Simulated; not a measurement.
Theory: DFT PBE, scalar-relativistic, plane waves, PAW. Settings: cutoff 420 eV, Γ-centred meshes no coarser than 0.19 Å⁻¹ for metals and 0.3 Å⁻¹ for insulators (2π included), Gaussian smearing.

All energies are static (0 K, no zero-point motion). Larger cells and other orderings weren't all tried, so the list isn't exhaustive. The k mesh leaves about 4 meV/atom of noise in metals. No run is spin-polarised.

8 distinct structures were compared, and only named types are asked about.

**Question.** Which is lower for SiC, the zinc blende or the litharge (Si on Pb sites) structure, and by how much?

**Answer.** The zinc blende structure, by 1573 meV/atom. It takes 10.5 Å³/atom against 11.4.

**Question.** Which is lower for SiC, the litharge (Si on Pb sites) or the rock salt structure, and by how much?

**Answer.** The rock salt structure, by 836 meV/atom. It takes 8.3 Å³/atom against 11.4.

**Question.** Which is lower for SiC, the caesium chloride or the rock salt structure, and by how much?

**Answer.** The rock salt structure, by 1337 meV/atom. It takes 8.3 Å³/atom against 9.2.

Timing: 117 of the runs behind this (PBE cell relaxation; inputs of 2 to 12 atoms) took 2.5 s to 2.3 min of wall time each (median 41 s), on 1 to 8 threads of various AMD EPYC, Arm Neoverse and Intel Xeon processors (where recorded). Some hosts were shared, so the times are rough. The program was a development build.
